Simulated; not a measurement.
The system is ScF3.

```
Sc F
1.0
     4.01245    0.00000    0.00000
     0.00000    4.01245    0.00000
     0.00000    0.00000    4.01245
Sc F
1 3
Direct
  0.00000 0.00000 0.00000
  0.00000 0.00000 0.50000
  0.00000 0.50000 0.00000
  0.50000 0.00000 0.00000
```

Base run:

| Quantity | Value |
| --- | --- |
| Program | unnamed code |
| Functional | LDA |
| Potentials or basis | built-in PAW |
| Cutoff | 420 eV (not typed: the program's choice for these potentials) |
| k mesh | 7 × 7 × 7 |
| Occupations | fermi-dirac, width 0.05 eV |
| Spin | no spin polarisation |

Its results: band gap on the k mesh 6.24 eV, indirect (least direct gap 6.75 eV); pressure -3.0 GPa.

The run is repeated on the same cell with these changes: functional from LDA to PBE; occupations from fermi-dirac, width 0.05 eV to gaussian, width 0.011 eV. What comes out?

Band gap on the k mesh 6.37 eV, indirect (least direct gap 6.87 eV); pressure 3.7 GPa.

Caveats: the PAW data sets come from PBE, with cores solved anew for the run's functional, which leaves a small shift of forces and pressure (some runs); odd divisions of the mesh miss points on the zone boundary, where band edges often lie, so the gap on the mesh can be too wide (some runs).

A k mesh can miss the band edges.

Wall time of the runs with 4 atoms in the input: PBE single point, 1.6 s; LDA band structure, 2.4 s. They ran on 2 threads of Intel Xeon at 2.7 GHz. Launch command: `dft run input.yaml --threads 2 --pin off --max-ram 5632MiB --backend cpu --events-out ev --progress --plain --runs-dir out`. This isn't a like-for-like benchmark. The hosts were shared with other jobs. The program was a development build.
